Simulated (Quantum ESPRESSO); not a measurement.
## LaP: zone-centre phonons under several settings

```
CELL_PARAMETERS angstrom
0.00000 3.01250 3.01250
3.01250 0.00000 3.01250
3.01250 3.01250 0.00000
ATOMIC_POSITIONS crystal
La 0.00000 0.00000 0.00000
P 0.50000 0.50000 0.50000
```

All runs used Quantum ESPRESSO 7.5; k mesh 8 × 8 × 8; relaxed cell; no spin polarisation; cutoff 612 eV.

| level | potentials | occupations | volume (Å³/atom) | lowest optical mode without the field (cm⁻¹) |
| --- | --- | --- | --- | --- |
| PBEsol | GBRV 1.5 PBEsol | gaussian, width 0.272 eV | 26.70 | 173 |
| PBE | GBRV 1.5 PBE | methfessel-paxton, width 0.272 eV | 27.72 | 144 |
| LDA | GBRV 1.5 LDA | cold, width 0.272 eV | ? | ? |

**Question.** What stands in the row left open?

**Answer.** Volume 26.18 Å³/atom; lowest optical mode without the field 159 cm⁻¹.

Wall-clock times: LDA phonon run, 9.4 min; PBEsol phonon run, 9.5 min; PBE phonon run, 11 min. They ran on one thread of Arm Neoverse V1. Each time covers all that its run computed. The hosts were shared with other jobs.
